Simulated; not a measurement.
Crystal: ZrPbO3.

```
Pb Zr O
1.0
     4.20893    0.00000    0.00000
     0.00000    4.20893    0.00000
     0.00000    0.00000    4.20893
Pb Zr O
1 1 3
Direct
  0.50000 0.50000 0.50000
  0.00000 0.00000 0.00000
  0.00000 0.50000 0.00000
  0.00000 0.00000 0.50000
  0.50000 0.00000 0.00000
```

The cell is a database's computed one.

```yaml
Program: an electronic-structure code
Task: relaxation of cell and atoms
Functional: PBE
Dispersion: D4
Potentials_or_basis: built-in PAW
Cutoff: "420 eV (not typed: the program's choice for these potentials)"
k_mesh: 6 × 6 × 6
Occupations: fermi-dirac, width 0.05 eV
Spin: no spin polarisation
```

At the start: volume 14.91 Å³/atom.

**Question.** How do energy, volume and symmetry change on relaxing?

**Answer.** It ends after 7 steps and the volume is 14.44 Å³/atom (-3.2 %); space group Pm-3m (No. 221, to 0.05 Å).

Step by step:
```csv
step,energy change (eV),largest force (eV/Å),volume (Å³)
1,0.0000,0.0000,74.56
2,-0.0331,0.0000,72.72
3,-0.0361,0.0000,72.22
4,-0.0360,0.0000,72.27
5,-0.0298,0.0000,72.27
6,-0.0300,0.0000,72.20
7,-0.0300,0.0000,72.20
```

Final structure:
```yaml
crystal:
  lattice:
    - [4.16400, 0.00000, 0.00000]
    - [0.00000, 4.16400, 0.00000]
    - [0.00000, 0.00000, 4.16400]
  atoms:
    - { symbol: Pb, position: [0.50000, 0.50000, 0.50000] }
    - { symbol: Zr, position: [0.00000, 0.00000, 0.00000] }
    - { symbol: O, position: [0.00000, 0.50000, 0.00000] }
    - { symbol: O, position: [0.00000, 0.00000, 0.50000] }
    - { symbol: O, position: [0.50000, 0.00000, 0.00000] }
```

Caveat: the plane-wave basis is chosen anew once the cell has moved, so the energies of steps on either side of that aren't comparable; the pressure holds a Pulay correction of +0.5 GPa for the finite cutoff.

A run of the PBE+D4 cell relaxation behind this (5 atoms in its input) needed 19 s (wall time) on one thread of Intel Xeon at 2.3 GHz, with a peak memory of 0.41 GiB. Launch command: `dft run input.yaml --threads 1 --pin off --max-ram 3584MiB --backend cpu --events-out ev --progress --plain --runs-dir out`. The host was shared, and the program was a development build.
